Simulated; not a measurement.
CeTe3

Method: PBE, scalar-relativistic; no spin polarisation; PAW, 420 eV, Γ-centred 6×8×8 mesh, 0.05 eV Gaussian smearing; PAW files: the program's generated set soft_2.

```
Ce Te
1.0
     4.41331    0.00000    0.00000
     0.00000   13.41715    2.21937
     0.00000  -13.41715    2.21937
Ce Te
2 6
Cartesian
  3.3100 -8.8170 1.8682
  1.1033 8.8170 1.8682
  1.1033 2.1782 4.0875
  3.3100 -2.1782 4.0875
  1.1033 -2.1799 1.8681
  3.3100 2.1799 1.8681
  3.3100 -5.5307 1.8682
  1.1033 5.5307 1.8682
```

The chain of runs began from a cell as deposited in COD, expanded in volume. The relaxation changed the space group from Ama2 to Cmcm (read at 0.02 Å), so the results may not describe the measured structure.

The cell is relaxed to zero pressure at this level.

The cell has space group Cmcm (read at 0.01 Å). In it the stress is 0.00, 0.01, 0.00, 0.00, 0.00, 0.00 GPa and the largest force component 0.001 eV/Å. Each change below starts from this cell, without further relaxation. Stress is in GPa, positive in compression, in the order xx, yy, zz, yz, xz, xy; energies are counted from the cell above and are free energies with the smearing's entropy, which match forces and stress in a metal.

Task: One atom was moved along a Cartesian axis, and these forces appeared. Which atom, and about how far?
| atom | Fx (eV/Å) | Fy | Fz |
| --- | --- | --- | --- |
| Ce1 | 0.000 | 0.058 | 0.000 |
| Ce2 | 0.000 | -1.453 | 0.000 |
| Te3 | 0.000 | -0.020 | 0.000 |
| Te4 | 0.000 | 0.525 | 0.000 |
| Te5 | 0.000 | 0.507 | 0.000 |
| Te6 | 0.000 | -0.017 | 0.000 |
| Te7 | 0.000 | 0.213 | 0.000 |
| Te8 | 0.000 | 0.187 | 0.000 |

Result: Atom 2 (Ce) is moved by 0.20 Å along y; the energy changes by 142.1 meV per cell.

Task: One atom was moved along a Cartesian axis, and these forces appeared. Which atom, and about how far?
```tsv
atom	Fx (eV/Å)	Fy	Fz
Ce1	0.000	0.532	0.000
Ce2	0.000	-0.018	0.000
Te3	0.000	-0.889	0.000
Te4	0.000	0.005	0.000
Te5	0.000	0.007	0.000
Te6	0.000	0.209	0.000
Te7	0.000	0.020	0.000
Te8	0.000	0.135	0.000
```

Result: Atom 3 (Te) is moved by 0.20 Å along y; the energy changes by 84.8 meV per cell.

Task: A single strain component, atoms carried along, gave the stress -0.53, -0.22, -0.89, 0.00, 0.00, 0.00. Which component, and about how large?

Result: An engineering strain of 1 % in zz; the energy changes by 7.3 meV per cell.

Task: A single strain component, atoms carried along, gave the stress 0.94, 0.23, 0.58, 0.00, 0.00, 0.00. Which component, and about how large?

Result: An engineering strain of -1 % in xx; the energy changes by 7.7 meV per cell.

These numbers lack spin–orbit coupling. Spin polarisation wasn't allowed in this run, so with an open shell this may not be the ground state. The structure is built of weakly bound layers, and this functional has no dispersion term, so their spacing and all that hangs on it (volume, the soft elastic constants, low modes, dielectric constants) are poorly given.

Cost: 5 timed runs behind this (PBE single point; inputs of 8 atoms) took 24 s to 2.8 min of wall time each (median 36 s), on 4 threads of Intel Xeon Platinum 8375C (Ice Lake). Launch command: `dft run input.yaml --threads 4 --pin off --max-ram 8192MiB --backend cpu --events-out ev --progress --plain --runs-dir out`. The hosts were shared with other jobs. The program was a development build.
